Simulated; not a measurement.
A plane-wave DFT run (scalar-relativistic PAW potentials unless the input names others): input and command.

```yaml
crystal:
  lattice:
    - [3.0797429978, 0.0, 0.0]
    - [-1.5398714989, 2.6671356732, 0.0]
    - [0.0, 0.0, 5.1838818609]
  atoms:
    - { symbol: Al, position: [0.3333333333, 0.6666666667, 0.0017287175] }
    - { symbol: Al, position: [0.6666666667, 0.3333333333, 0.5017287175] }
    - { symbol: "N", position: [0.3333333333, 0.6666666667, 0.3832712825] }
    - { symbol: "N", position: [0.6666666667, 0.3333333333, 0.8832712825] }
basis:
  ecutwfc: 420
kpoints:
  mp_grid: { grid: [12, 12, 6] }
hamiltonian:
  xc: pbe
  hubbard: { sites: [{ species: "N", l: f, u_eff: 4.0 }] }
scf:
  occupations: { method: gaussian, width: 0.05 }
  max_iter: 60
output:
  forces: true
  eigenvalues: true
  stress: true
```

```bash
dft run input.yaml --threads 1 --pin off --max-ram 2560MiB --backend cpu --events-out ev --progress --plain --runs-dir out
```

Q: What will the program do with this input?

A: The program refuses it, because of a U on a shell that isn't there (hamiltonian.hubbard: not typed → {"sites": [{"species": "N", "l": "f", "u_eff": 4.0}]}). Without that key it is accepted.

Abridged log:
```
Error: inconsistent input (hamiltonian.hubbard.sites[].l, hamiltonian.hubbard.sites[].shell): the file of N doesn't list 4f, and it can't be added: PBE doesn't bind the shell 4f of the free atom, whose level lies at +1.14 eV. Type an atom or ion with it (hamiltonian.pseudopotentials.projection_atoms), take another file or name another shell
```